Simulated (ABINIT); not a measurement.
The system is LaTe.

```
La Te
1.0
     0.00000    3.21800    3.21800
     3.21800    0.00000    3.21800
     3.21800    3.21800    0.00000
La Te
1 1
Direct
  0.00000 0.00000 0.00000
  0.50000 0.50000 0.50000
```

Base run:

```yaml
Program: ABINIT 10.8.3 (patched build)
Functional: PW91
Potentials_or_basis: JTH PAW PBE v2.0
Cutoff: 544 eV
k_mesh: 7 × 7 × 7
Occupations: fermi-dirac, width 0.05 eV
Spin: no spin polarisation
```

Its results: band gap on the k mesh none (metal or under the smearing width); pressure 1.4 GPa.

Q: After a change of settings the same cell gave: band gap on the k mesh none (metal or under the smearing width); pressure -1.0 GPa. Which change was it?
A. functional from PW91 to PBE; k mesh from 7 × 7 × 7 to 9 × 9 × 9
B. functional from PW91 to revPBE
C. functional from PW91 to WC
D. functional from PW91 to PBE; k mesh from 7 × 7 × 7 to 4 × 4 × 4

A: C.

WC binds more tightly than PW91, so the same cell stands under less pressure.

Caveats: the PAW data sets were made with another functional, which shifts forces and pressure a little; spin-orbit coupling is left out, which moves the levels of the heavy elements.

Time and hardware: 8 timed runs behind this (inputs of 2 atoms) took 11 s to 2.3 min of wall time each (median 96 s), on one thread of Arm Neoverse V1. Among them: PBE single point (2 runs), 11 to 39 s each; revPBE band structure, 2.3 min. The times give a sense of scale, and aren't a controlled comparison. The hosts were shared, so the times are rough.
